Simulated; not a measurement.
## Pressure against volume: EuCd

```
Eu Cd
1.0
     3.91685    0.00000    0.00000
     0.00000    3.91685    0.00000
     0.00000    0.00000    3.91685
Eu Cd
1 1
Direct
  0.50000 0.50000 0.50000
  0.00000 0.00000 0.00000
```

Structure from Materials Project entry mp-580236 (possibly hypothetical), not relaxed further.

Where the f shell is localised, expect the real compound to differ from this run without U.

The magnetic state is the one reached from the start moments; no search over orders was made, so it needn't be the ground state.

Spin–orbit coupling is left out, though it moves levels of the heavy atoms by tenths of an eV or more.

All numbers are computed: DFT, LDA, all-electron LAPW, scalar-relativistic; DFT, LDA, PAW with the program's default frozen-core files, scalar-relativistic.

For LAPW: a Γ-centred 11×11×11 k mesh, Fermi–Dirac smearing of 0.05 eV, basis error target 0.25 meV/atom, spin-polarised from start moments Eu1 7 μB. PAW takes a cutoff of 420 eV at this cell (files made with PBE, cores remade for this functional). The runs share mesh, smearing and spin set-up. Plane-wave (PAW) pressures include the program's estimate of the Pulay term.

The cell above is scaled evenly, with fractional coordinates and shape held.

```csv
V/V(cell),V (Å³/atom),"P, LAPW (GPa)","P, PAW (GPa)","moment, LAPW (μB)"
0.9500,28.543,-2.45,-2.52,7.02
0.9750,29.295,-3.21,-3.28,7.03
1.0000,30.046,-3.87,-3.93,7.04
1.0250,30.797,-4.42,-4.49,7.04
1.0500,31.548,?,?,?
```

Problem. Fill in the row V/V(cell) = 1.0500.

Solution. P, LAPW (GPa) = -4.90, P, PAW (GPa) = -4.96, moment, LAPW (μB) = 7.04.

Run times: 10 timed runs behind this (inputs of 2 atoms) needed 18 to 99 s of wall time each (median 52 s), on one thread (processor not recorded). The program was a development build.
